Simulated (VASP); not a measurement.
# LaH3 (Fm-3m) in VASP: a series of runs

The runs below take LaH3 through single point, with LDA.

Everything below comes from runs of VASP 6.6.1. Logs are shortened: lines on timing, memory, paths and dates and some standing lists are left out, and cuts for length are marked.

### 1 Starting point

The structure is cubic, space group Fm-3m (No. 225). The conventional cell has a = 5.573 Å, b = 5.573 Å, c = 5.573 Å, α = 90.00°, β = 90.00°, γ = 90.00°. Around La (site symmetry m-3m) lie 8 H at 2.41 Å. H (site symmetry -43m) has 4 La at 2.41 Å and 4 H at 2.41 Å as nearest neighbours. H (site symmetry m-3m) is surrounded by 8 H at 2.41 Å.

The cell comes from a database or a generator and needn't be the stable form of this composition.

### 2 Single point, LDA

The input, INCAR:

```
PREC = Accurate
ENCUT = 450
EDIFF = 1E-6
ISMEAR = 0
SIGMA = 0.05
LREAL = F
LASPH = T
NELM = 100
ALGO = Normal
ISIF = 2
LWAVE = F
LCHARG = F
GGA = CA
NBANDS = 15
ADDGRID = F
```

The input, KPOINTS:

```
regular mesh
0
Gamma
  2 2 2
```

The input, POSCAR:

```
LaH3
1.0
    0.0000000000      2.7864794500      2.7864794500
    2.7864794500      0.0000000000      2.7864794500
    2.7864794500      2.7864794500      0.0000000000
La H
1 3
Direct
    0.0000000000      0.0000000000      0.0000000000
    0.2500000000      0.2500000000      0.2500000000
    0.7500000000      0.7500000000      0.7500000000
    0.5000000000      0.5000000000      0.5000000000
```

Potentials or basis: VASP PAW LDA potentials, release 64 (La, H).

Command:

```console
cat potpaw_LDA.64/La/POTCAR potpaw_LDA.64/H/POTCAR > POTCAR
mpirun -np 1 vasp_std > vasp.out
```

OUTCAR:

```text
PREC = Accurate
   ENCUT = 450
   EDIFF = 1E-6
   ISMEAR = 0
   LREAL = F
   LASPH = T
   NELM = 100
   ISIF = 2
   GGA = CA

 Found      3 irreducible k-points:

 Following reciprocal coordinates:
            Coordinates               Weight
  0.000000  0.000000  0.000000      1.000000
  0.500000  0.000000  0.000000      4.000000
  0.500000  0.500000  0.000000      3.000000
   k-points           NKPTS =      3   k-points in BZ     NKDIM =      3   number of bands    NBANDS=     15
   number of dos      NEDOS =    301   number of ions     NIONS =      4
   total plane-waves  NPLWV =  21952
   dimension x,y,z NGX =    28 NGY =   28 NGZ =   28
   dimension x,y,z NGXF=    56 NGYF=   56 NGZF=   56
   ions per type =               1   3
   NGX,Y,Z   is equivalent  to a cutoff of  11.81, 11.81, 11.81 a.u.
   NGXF,Y,Z  is equivalent  to a cutoff of  23.62, 23.62, 23.62 a.u.
 SYSTEM =  unknown system
   PREC   = accura    normal or accurate (medium, high low for compatibility)
   ISTART =      0    job   : 0-new  1-cont  2-samecut
   ICHARG =      2    charge: 1-file 2-atom 10-const
   ISPIN  =      1    spin polarized calculation?
   LNONCOLLINEAR =      F non collinear calculations
   LSORBIT =      F    spin-orbit coupling
   LASPH  =      T    aspherical Exc in radial PAW
   ENCUT  =  450.0 eV  33.07 Ry    5.75 a.u.   6.82  6.82  6.82*2*pi/ulx,y,z
   NELM   =    100;   NELMIN=  2; NELMDL= -5     # of ELM steps
   EDIFF  = 0.1E-05   stopping-criterion for ELM
   LREAL  =      F    real-space projection
   EDIFFG = 0.1E-04   stopping-criterion for IOM
   NSW    =      0    number of steps for IOM
   IBRION =     -1    ionic relax: 0-MD 1-quasi-New 2-CG
   NFREE  =      0    steps in history (QN), initial steepest desc. (CG)
   ISIF   =      2    stress and relaxation
   ISYM   =      2    0-nonsym 1-usesym 2-fastsym
   POTIM  = 0.5000    time-step for ionic-motion
   TEBEG  =    0.0;   TEEND  =   0.0 temperature during run
   PSTRESS=    0.0 pullay stress
   NELECT =      14.0000    total number of electrons
   NUPDOWN=      -1.0000    fix difference up-down
   EMIN   =  10.00;   EMAX   =-10.00  energy-range for DOS
   EFERMI =   0.00;   METHOD = LEGACY
   ISMEAR =     0;   SIGMA  =   0.05  broadening in eV -4-tet -1-fermi 0-gaus
   EFERMI_NEDOS =   21; number of points for ismear=-14 and -15
   IALGO  =     38    algorithm
   IMIX   =      4    mixing-type and parameters
     AMIX     =   0.40;   BMIX     =  1.00
     AMIX_MAG =   1.60;   BMIX_MAG =  1.00
  volume/ion in A,a.u.               =      10.82        73.00
  Fermi-wavevector in a.u.,A,eV,Ry     =   1.123876  2.123817 17.185477  1.263097
  Thomas-Fermi vector in A             =   2.260545
   LORBIT       =      0    0 simple, 1 ext, 2 COOP (PROOUT), +10 PAW based schemes
   GGA     = CA    functional components
   LHFCALC =     F    Hartree Fock is set to
   AEXX    =    0.0000 exact exchange contribution
   IVDW    =     0    specifies the selected vdW correction
   LEPSILON=     F    determine dielectric tensor
   LRPA    =     F    only Hartree local field effects (RPA)
 non-spin polarized calculation
 Gauss-broadening in eV      SIGMA  =   0.05
  energy-cutoff  :      450.00
  volume of cell :       43.27
 maximum number of plane-waves:       960
 NGX is ok and might be reduce to    28
   NGX = 13   NGY = 13   NGZ = 13

 number of electron      14.0000001 magnetization

 Free energy of the ion-electron system (eV)
  ---------------------------------------------------
  ext. energy  EPLUGINS =         0.00000000
  ---------------------------------------------------
  free energy    TOTEN  =       -17.52074905 eV

  energy without entropy =      -17.50619301  energy(sigma->0) =      -17.51347103

 E-fermi :   7.6481     XC(G=0): -10.2801

 val. band max:        5.5312161225   @ k =   0.5000   0.0000   0.0000
 cond. band min:       7.6887216219   @ k =   0.5000   0.0000   0.0000
 fundamental gap:      2.1575054994
 Fermi energy:         7.6480506433

 k-point     1 :       0.0000    0.0000    0.0000
  band No.  band energies     occupation
      1     -25.4820      2.00000
      2      -8.8019      2.00000
      3      -8.8019      2.00000
      4      -8.8019      2.00000
      5      -0.4351      2.00000
      6       4.7881      2.00000
      7       7.8708      0.00000
      8       7.8708      0.00000
      9       7.8708      0.00000
     10       8.1009      0.00000
     11       8.9794      0.00000
     12       8.9794      0.00000
     13       8.9794      0.00000
     14       9.6106      0.00000
     15       9.6106      0.00000

 k-point     2 :       0.5000    0.0000    0.0000
  band No.  band energies     occupation
      1     -25.3489      2.00000
      2     -10.0151      2.00000
      3      -8.9330      2.00000
      4      -8.9330      2.00000
      5       1.6315      2.00000
      6       3.5980      2.00000
      7       5.5312      2.00000
      8       7.6887      0.25000
      9       7.6887      0.25000
     10       9.0690      0.00000
     11       9.0690      0.00000
     12       9.4986      0.00000
     13       9.4986      0.00000
     14       9.5006      0.00000
     15       9.6260      0.00000

 k-point     3 :       0.5000    0.5000    0.0000
  band No.  band energies     occupation
      1     -25.3059      2.00000
      2      -9.9461      2.00000
      3      -9.1689      2.00000
      4      -9.1689      2.00000
      5       2.0672      2.00000
      6       2.0707      2.00000
      7       4.6691      2.00000
      8       9.0402      0.00000
      9       9.0402      0.00000
     10       9.1829      0.00000
     11       9.4215      0.00000
     12       9.4215      0.00000
     13       9.4217      0.00000
     14       9.6892      0.00000
     15      12.1167      0.00000

------------------------ aborting loop because EDIFF is reached ----------------------------------------

  FORCE on cell =-STRESS in cart. coord.  units (eV):
  Direction    XX          YY          ZZ          XY          YZ          ZX
  --------------------------------------------------------------------------------------
  -------------------------------------------------------------------------------------
  Total        0.0057775      0.0057775      0.0057775      0.0000000     -0.0000000      0.0000000
  in kB        0.2139220      0.2139220      0.2139220      0.0000000     -0.0000000      0.0000000
  external PRESSURE =       0.2139220 kB  Pullay stress =       0.0000000 kB

 VOLUME and BASIS-vectors are now :
 -----------------------------------------------------------------------------
  energy-cutoff  :      450.00
  volume of cell :       43.27
      direct lattice vectors                 reciprocal lattice vectors
     0.000000000  2.786479450  2.786479450    -0.179437892  0.179437892  0.179437892
     2.786479450  0.000000000  2.786479450     0.179437892 -0.179437892  0.179437892
     2.786479450  2.786479450  0.000000000     0.179437892  0.179437892 -0.179437892

 POSITION                                       TOTAL-FORCE (eV/Angst)
 -----------------------------------------------------------------------------------
      0.00000      0.00000      0.00000        -0.000000      0.000000      0.000000
      1.39324      1.39324      1.39324         0.000000     -0.000000     -0.000000
      4.17972      4.17972      4.17972         0.000000      0.000000     -0.000000
      2.78648      2.78648      2.78648        -0.000000      0.000000      0.000000
 -----------------------------------------------------------------------------------
    total drift:                               -0.000000     -0.000000      0.000000

  FREE ENERGIE OF THE ION-ELECTRON SYSTEM (eV)
  ---------------------------------------------------
  free  energy   TOTEN  =       -17.5207490522 eV

  energy  without entropy=      -17.5061930095  energy(sigma->0) =      -17.51347103
```

Wall time 7.4 s (1 thread of Intel Xeon Platinum 8488C (Sapphire Rapids), shared host); peak memory 0.14 GiB.

The run converged, but some of its settings lie outside the range that counts as converged, so its numbers aren't taken as properties of the crystal.

Results:

| Property | Result |
| --- | --- |
| Free energy | -17.5207 eV |
| Pressure | 0.0 GPa |
| Band gap on the k mesh | none (metal or under the smearing width) |

Caveat: the k mesh is coarse (spacing up to 0.98 Å⁻¹), so the values aren't converged.

### 3 Single point, LDA

INCAR is that of step 2.

KPOINTS is that of step 2.

The input, POSCAR:

```
LaH3
1.0
    0.0000000000      2.7864794500      2.7864794500
    2.7864794500      0.0000000000      2.7864794500
    2.7864794500      2.7864794500      0.0000000000
La H
1 3
Direct
    0.0010720000     -0.0024160000     -0.0049440000
    0.2532360000      0.2274950000      0.2357170000
    0.7573300000      0.7385030000      0.7643790000
    0.4948670000      0.5128930000      0.4979460000
```

Potentials or basis: VASP PAW LDA potentials, release 64 (La, H).

Command:

```console
cat potpaw_LDA.64/La/POTCAR potpaw_LDA.64/H/POTCAR > POTCAR
mpirun -np 1 vasp_std > vasp.out
```

It used 4.3 s of CPU time on 1 thread of Intel(R) Xeon(R) Platinum 8488C (Sapphire Rapids) (shared host), which was overloaded at the time.

These settings aren't checked as converged: the numbers below hold their error.

Results:

```yaml
Free_energy: -17.4947 eV
Pressure: 0.3 GPa
Largest_force: 0.257 eV/Å
Band_gap_on_the_k_mesh: none (metal or under the smearing width)
```

Caveat: the k mesh is coarse (spacing up to 0.98 Å⁻¹), so the values aren't converged.

### 4 Single point, LDA

Edit INCAR of step 3 so:

```diff
@@ -1,3 +1,3 @@
 PREC = Accurate
-ENCUT = 450
+ENCUT = 550
 EDIFF = 1E-6
```

KPOINTS is that of step 3.

The input, POSCAR:

```
LaH3
1.0
    0.0000000000      2.7864794500      2.7864794500
    2.7864794500      0.0000000000      2.7864794500
    2.7864794500      2.7864794500      0.0000000000
La H
1 3
Direct
    0.0000000000      0.0000000000      0.0000000000
    0.2500000000      0.2500000000      0.2500000000
    0.7500000000      0.7500000000      0.7500000000
    0.5000000000      0.5000000000      0.5000000000
```

Potentials or basis: VASP PAW LDA potentials, release 64 (La, H).

Command:

```console
cat potpaw_LDA.64/La/POTCAR potpaw_LDA.64/H/POTCAR > POTCAR
mpirun -np 1 vasp_std > vasp.out
```

OUTCAR:

```text
PREC = Accurate
   ENCUT = 550
   EDIFF = 1E-6
   ISMEAR = 0
   LREAL = F
   LASPH = T
   NELM = 100
   ISIF = 2
   GGA = CA

 Found      3 irreducible k-points:

 Following reciprocal coordinates:
            Coordinates               Weight
  0.000000  0.000000  0.000000      1.000000
  0.500000  0.000000  0.000000      4.000000
  0.500000  0.500000  0.000000      3.000000
   k-points           NKPTS =      3   k-points in BZ     NKDIM =      3   number of bands    NBANDS=     15
   number of dos      NEDOS =    301   number of ions     NIONS =      4
   total plane-waves  NPLWV =  27000
   dimension x,y,z NGX =    30 NGY =   30 NGZ =   30
   dimension x,y,z NGXF=    60 NGYF=   60 NGZF=   60
   ions per type =               1   3
   NGX,Y,Z   is equivalent  to a cutoff of  12.66, 12.66, 12.66 a.u.
   NGXF,Y,Z  is equivalent  to a cutoff of  25.31, 25.31, 25.31 a.u.
 SYSTEM =  unknown system
   PREC   = accura    normal or accurate (medium, high low for compatibility)
   ISTART =      0    job   : 0-new  1-cont  2-samecut
   ICHARG =      2    charge: 1-file 2-atom 10-const
   ISPIN  =      1    spin polarized calculation?
   LNONCOLLINEAR =      F non collinear calculations
   LSORBIT =      F    spin-orbit coupling
   LASPH  =      T    aspherical Exc in radial PAW
   ENCUT  =  550.0 eV  40.42 Ry    6.36 a.u.   7.54  7.54  7.54*2*pi/ulx,y,z
   NELM   =    100;   NELMIN=  2; NELMDL= -5     # of ELM steps
   EDIFF  = 0.1E-05   stopping-criterion for ELM
   LREAL  =      F    real-space projection
   EDIFFG = 0.1E-04   stopping-criterion for IOM
   NSW    =      0    number of steps for IOM
   IBRION =     -1    ionic relax: 0-MD 1-quasi-New 2-CG
   NFREE  =      0    steps in history (QN), initial steepest desc. (CG)
   ISIF   =      2    stress and relaxation
   ISYM   =      2    0-nonsym 1-usesym 2-fastsym
   POTIM  = 0.5000    time-step for ionic-motion
   TEBEG  =    0.0;   TEEND  =   0.0 temperature during run
   PSTRESS=    0.0 pullay stress
   NELECT =      14.0000    total number of electrons
   NUPDOWN=      -1.0000    fix difference up-down
   EMIN   =  10.00;   EMAX   =-10.00  energy-range for DOS
   EFERMI =   0.00;   METHOD = LEGACY
   ISMEAR =     0;   SIGMA  =   0.05  broadening in eV -4-tet -1-fermi 0-gaus
   EFERMI_NEDOS =   21; number of points for ismear=-14 and -15
[... 19 lines left out ...]
   NGX = 15   NGY = 15   NGZ = 15

 number of electron      13.9999998 magnetization

 Free energy of the ion-electron system (eV)
  ---------------------------------------------------
  ext. energy  EPLUGINS =         0.00000000
  ---------------------------------------------------
  free energy    TOTEN  =       -17.52375282 eV

  energy without entropy =      -17.50919678  energy(sigma->0) =      -17.51647480

 E-fermi :   7.6476     XC(G=0): -10.2799

 val. band max:        5.5294498397   @ k =   0.5000   0.0000   0.0000
 cond. band min:       7.6882855055   @ k =   0.5000   0.0000   0.0000
 fundamental gap:      2.1588356659
 Fermi energy:         7.6476145288

 k-point     1 :       0.0000    0.0000    0.0000
  band No.  band energies     occupation
      1     -25.4829      2.00000
      2      -8.8028      2.00000
      3      -8.8028      2.00000
      4      -8.8028      2.00000
      5      -0.4362      2.00000
      6       4.7866      2.00000
      7       7.8703      0.00000
      8       7.8703      0.00000
      9       7.8703      0.00000
     10       8.0993      0.00000
     11       8.9780      0.00000
     12       8.9780      0.00000
     13       8.9780      0.00000
     14       9.6090      0.00000
[... 23 lines left out ...]
      2      -9.9470      2.00000
      3      -9.1698      2.00000
      4      -9.1698      2.00000
      5       2.0662      2.00000
      6       2.0694      2.00000
      7       4.6673      2.00000
      8       9.0389      0.00000
      9       9.0389      0.00000
     10       9.1815      0.00000
     11       9.4200      0.00000
     12       9.4200      0.00000
     13       9.4201      0.00000
     14       9.6876      0.00000
     15      12.1130      0.00000

------------------------ aborting loop because EDIFF is reached ----------------------------------------

  FORCE on cell =-STRESS in cart. coord.  units (eV):
  Direction    XX          YY          ZZ          XY          YZ          ZX
  --------------------------------------------------------------------------------------
  -------------------------------------------------------------------------------------
  Total        0.0638149      0.0638149      0.0638149     -0.0000000      0.0000000     -0.0000000
  in kB        2.3628430      2.3628430      2.3628430     -0.0000000      0.0000000     -0.0000000
  external PRESSURE =       2.3628430 kB  Pullay stress =       0.0000000 kB

 VOLUME and BASIS-vectors are now :
 -----------------------------------------------------------------------------
  energy-cutoff  :      550.00
  volume of cell :       43.27
      direct lattice vectors                 reciprocal lattice vectors
     0.000000000  2.786479450  2.786479450    -0.179437892  0.179437892  0.179437892
     2.786479450  0.000000000  2.786479450     0.179437892 -0.179437892  0.179437892
     2.786479450  2.786479450  0.000000000     0.179437892  0.179437892 -0.179437892

 POSITION                                       TOTAL-FORCE (eV/Angst)
 -----------------------------------------------------------------------------------
      0.00000      0.00000      0.00000         0.000000     -0.000000     -0.000000
      1.39324      1.39324      1.39324        -0.000000     -0.000000     -0.000000
      4.17972      4.17972      4.17972         0.000000      0.000000      0.000000
      2.78648      2.78648      2.78648         0.000000     -0.000000     -0.000000
 -----------------------------------------------------------------------------------
    total drift:                                0.000000     -0.000000     -0.000000

  FREE ENERGIE OF THE ION-ELECTRON SYSTEM (eV)
  ---------------------------------------------------
  free  energy   TOTEN  =       -17.5237528206 eV

  energy  without entropy=      -17.5091967779  energy(sigma->0) =      -17.51647480
```

OSZICAR:

```text
N       E                     dE             d eps       ncg     rms          rms(c)
DAV:   1     0.864102867509E+02    0.86410E+02   -0.54279E+03    98   0.138E+03
DAV:   2    -0.121800144243E+02   -0.98590E+02   -0.91219E+02   114   0.185E+02
DAV:   3    -0.179468387504E+02   -0.57668E+01   -0.56427E+01   105   0.677E+01
DAV:   4    -0.183767165208E+02   -0.42988E+00   -0.40681E+00   180   0.121E+01
DAV:   5    -0.183889251036E+02   -0.12209E-01   -0.12196E-01    90   0.171E+00    0.599E+00
DAV:   6    -0.176717748333E+02    0.71715E+00   -0.17129E+00   142   0.634E+00    0.240E+00
DAV:   7    -0.175428829676E+02    0.12889E+00   -0.15856E-01   105   0.219E+00    0.108E+00
DAV:   8    -0.175240014125E+02    0.18882E-01   -0.73016E-02   128   0.145E+00    0.332E-01
DAV:   9    -0.175240595991E+02   -0.58187E-04   -0.68952E-03   105   0.401E-01    0.903E-02
DAV:  10    -0.175237575750E+02    0.30202E-03   -0.12196E-03   164   0.215E-01    0.177E-02
DAV:  11    -0.175237551555E+02    0.24195E-05   -0.79683E-05   112   0.469E-02    0.123E-02
DAV:  12    -0.175237532348E+02    0.19207E-05   -0.74014E-06   142   0.262E-02    0.374E-03
DAV:  13    -0.175237528206E+02    0.41413E-06   -0.11764E-06    82   0.591E-03
   1 F= -.17523753E+02 E0= -.17516475E+02  d E =-.145560E-01
```

It took 7.5 s on 1 thread of Intel Xeon Platinum 8488C (Sapphire Rapids), shared host; peak memory 0.15 GiB.

The run converged, but some of its settings lie outside the range that counts as converged, so its numbers aren't taken as properties of the crystal.

Results:

- Free energy: -17.5238 eV
- Pressure: 0.2 GPa
- Band gap on the k mesh: none (metal or under the smearing width)

Caveat: the k mesh is coarse (spacing up to 0.98 Å⁻¹), so the values aren't converged.

### 5 The reference run

An earlier run on the cell as given: functional PBE; potentials or basis VASP PAW PBE potentials, release 64 (La, H); cutoff 520 eV; k mesh 8 × 8 × 8; occupations fermi-dirac, width 0.05 eV; no spin polarisation.

* Pressure: -0.4 GPa
* Band gap on the k mesh: none (metal or under the smearing width)
